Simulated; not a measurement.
CaCl2 (Hydrophilite):

```
Ca Cl
1.0
     6.24000    0.00000    0.00000
     0.00000    6.43000    0.00000
     0.00000    0.00000    4.20000
Ca Cl
2 4
Direct
  0.50000 0.50000 0.50000
  0.00000 0.00000 0.00000
  0.22500 0.82500 0.50000
  0.77500 0.17500 0.50000
  0.72500 0.67500 0.00000
  0.27500 0.32500 0.00000
```

Base run:

* Program: an electronic-structure code
* Functional: LDA
* Potentials or basis: built-in PAW
* Cutoff: 420 eV (not typed: the program's choice for these potentials)
* k mesh: 5 × 4 × 6
* Occupations: fermi-dirac, width 0.05 eV
* Spin: no spin polarisation

Its results: band gap on the k mesh 5.11 eV, direct; pressure -2.7 GPa; largest force 0.216 eV/Å.

The run is repeated on the same cell with these changes: functional from LDA to PBEsol. What comes out?

Band gap on the k mesh 5.29 eV, direct; pressure -0.9 GPa; largest force 0.197 eV/Å.

PBEsol binds less tightly than LDA, so the same cell stands under more pressure.

Caveats: the PAW data sets come from PBE, with cores solved anew for the run's functional, which leaves a small shift of forces and pressure.

Wall-clock times with 6 atoms in the input: PBEsol band structure, 47 s; LDA band structure, 69 s. They ran on 2 threads of Intel Xeon at 2.5 GHz (Skylake/Cascade Lake). The times give a sense of scale, and aren't a controlled comparison. The hosts were shared with other jobs. The program was a development build.
